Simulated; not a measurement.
Input, command and steps of a relaxation.

```yaml
crystal:
  lattice:
    - [1.9994782754, 1.1543993205, 6.5347362572]
    - [-1.9994782754, 1.1543993205, 6.5347362572]
    - [0.0, -2.3087986411, 6.5347362572]
  atoms:
    - { symbol: Ga, position: [0.9975537452, 0.9975537452, 0.9975537452] }
    - { symbol: Ga, position: [0.5025288503, 0.5025288503, 0.5025288503] }
    - { symbol: P, position: [0.6250167332, 0.6250167332, 0.6250167332] }
    - { symbol: As, position: [0.1249006612, 0.1249006612, 0.1249006612] }
basis:
  ecutwfc: 420
kpoints:
  mp_grid: { grid: [12, 12, 12] }
hamiltonian:
  xc: pbesol
scf:
  occupations: { method: gaussian, width: 0.02 }
output:
  forces: true
  stress: true
  eigenvalues: true
relax:
  adjacent_minimum: "off"
  f_tol: 0.01
  max_steps: 30
  cell: { stress_tol: 0.1, fix: [volume] }
```

```bash
dft run input.yaml --threads 1 --pin off --max-ram 2560MiB --backend cpu --events-out ev --progress --plain --runs-dir out
```

These are results of an electronic-structure code, DFT PBEsol, scalar-relativistic, plane waves, PAW, not measurements.

The volume is held at 1.06 times that of the relaxed cell.

Of 3 frames 3 are shown, positions in Å and forces in eV/Å; the SCF threshold varies from step to step. Steps run on the plane waves of an earlier cell, with a Pulay correction in the pressure. The basis is chosen afresh for the last frame, the zero of the energies, and at times for earlier ones too; energy and pressure step there, also at an unchanged geometry.

```xyz
4
Lattice="1.9995 1.1544 6.5347 -1.9995 1.1544 6.5347 0.0000 -2.3088 6.5347" Properties=species:S:1:pos:R:3:forces:R:3 pbc="T T T" step=1 free_energy_over_end_meV_per_atom=0.01 pressure_GPa=-3.90
Ga    0.0000    0.0000   19.5563    0.0000    0.0000    0.0032
Ga    0.0000    0.0000    9.8517    0.0000    0.0000   -0.0010
P     0.0000    0.0000   12.2530    0.0000    0.0000   -0.0191
As    0.0000    0.0000    2.4486    0.0000    0.0000    0.0170
4
Lattice="1.9995 1.1544 6.5343 -1.9995 1.1544 6.5343 0.0000 -2.3089 6.5343" Properties=species:S:1:pos:R:3:forces:R:3 pbc="T T T" step=2 free_energy_over_end_meV_per_atom=0.00 pressure_GPa=-3.90
Ga    0.0000    0.0000   19.5554    0.0000    0.0000   -0.0014
Ga    0.0000    0.0000    9.8503    0.0000    0.0000    0.0059
P     0.0000    0.0000   12.2505    0.0000    0.0000   -0.0007
As    0.0000    0.0000    2.4502    0.0000    0.0000   -0.0038
4
Lattice="1.9995 1.1544 6.5343 -1.9995 1.1544 6.5343 0.0000 -2.3089 6.5343" Properties=species:S:1:pos:R:3:forces:R:3 pbc="T T T" step=3 free_energy_over_end_meV_per_atom=0.00 pressure_GPa=-3.90
Ga    0.0000    0.0000   19.5554    0.0000    0.0000   -0.0014
Ga    0.0000    0.0000    9.8503    0.0000    0.0000    0.0059
P     0.0000    0.0000   12.2505    0.0000    0.0000   -0.0007
As    0.0000    0.0000    2.4502    0.0000    0.0000   -0.0038
```

The run took 2.8 min on 1 thread of Intel(R) Xeon(R) Platinum 8259CL CPU @ 2.50GHz (Skylake/Cascade Lake), on a shared host, peak memory 0.7 GiB.